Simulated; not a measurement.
The system is CuO (Tenorite).

```
CELL_PARAMETERS angstrom
2.34465 -1.71340 0.00000
2.34465 1.71340 0.00000
-0.86055 0.00000 5.05944
ATOMIC_POSITIONS crystal
Cu 0.49680 0.00320 0.50000
Cu 0.00320 0.49680 0.00000
O 0.40560 0.57140 0.75370
O 0.57140 0.40560 0.25370
```

Base run:

```yaml
Program: an electronic-structure code
Functional: PBEsol
Potentials_or_basis: all-electron LAPW, scalar-relativistic
Cutoff: 426 eV (chosen from the basis error)
Basis_error_allowed: 0.002 eV/atom
k_mesh: 10 × 10 × 5
Occupations: fermi-dirac, width 0.05 eV
Spin: no spin polarisation
```

Its results: pressure -2.7 GPa; largest force 0.757 eV/Å.

Problem. The run is repeated on the same cell with these changes: functional from PBEsol to LDA. What comes out?

Solution. Pressure -9.4 GPa; largest force 0.792 eV/Å.

LDA binds more tightly than PBEsol, so the same cell stands under less pressure.

Caveats: the run has no spin polarisation.

Wall times with 4 atoms in the input: PBEsol band structure, 77 s; LDA band structure, 77 s. They ran on 2 threads of Arm Neoverse V2. This isn't a like-for-like benchmark. The hosts were shared, and the program was a development build.
